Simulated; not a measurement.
## How settings move the results for ZrHg

```yaml
crystal:
  lattice:
    - [3.14700, 0.00000, 0.00000]
    - [0.00000, 3.14700, 0.00000]
    - [0.00000, 0.00000, 4.17000]
  atoms:
    - { symbol: Zr, position: [0.50000, 0.50000, 0.50000] }
    - { symbol: Hg, position: [0.00000, 0.00000, 0.00000] }
```

Atoms are numbered in the order listed.

The cell is COD entry 1522699, as deposited and not checked against the literature; nothing was relaxed.

No spin–orbit coupling, which matters for the heavy atoms here.

All numbers below come from an electronic-structure code, DFT, PBE, all-electron LAPW, scalar-relativistic.

Settings: a Γ-centred 13×13×10 k mesh, Fermi–Dirac smearing of 0.05 eV, basis error target 0.5 meV/atom, no spin polarisation. One setting is then changed at a time.

```tsv
k mesh	free energy less the base's (meV/atom)	P (GPa)	cutoff chosen (eV)
13×13×10 (base)	0.0	4.71	218
4×4×3	22.5	4.60	218
6×6×5	5.5	?	218
10×10×8	1.0	4.72	218
18×18×14	?	4.65	218
```

**Question.** Give the missing entry: row "18×18×14", column "free energy less the base's (meV/atom)".

**Answer.** -1.5.

**Question.** Give the missing entry: row "6×6×5", column "P (GPa)".

**Answer.** 4.96.

Time and hardware: 5 timed runs behind this (inputs of 2 atoms) took 5.7 s to 2 min of wall time each (median 22 s), on one thread (processor not recorded). The program was a development build.
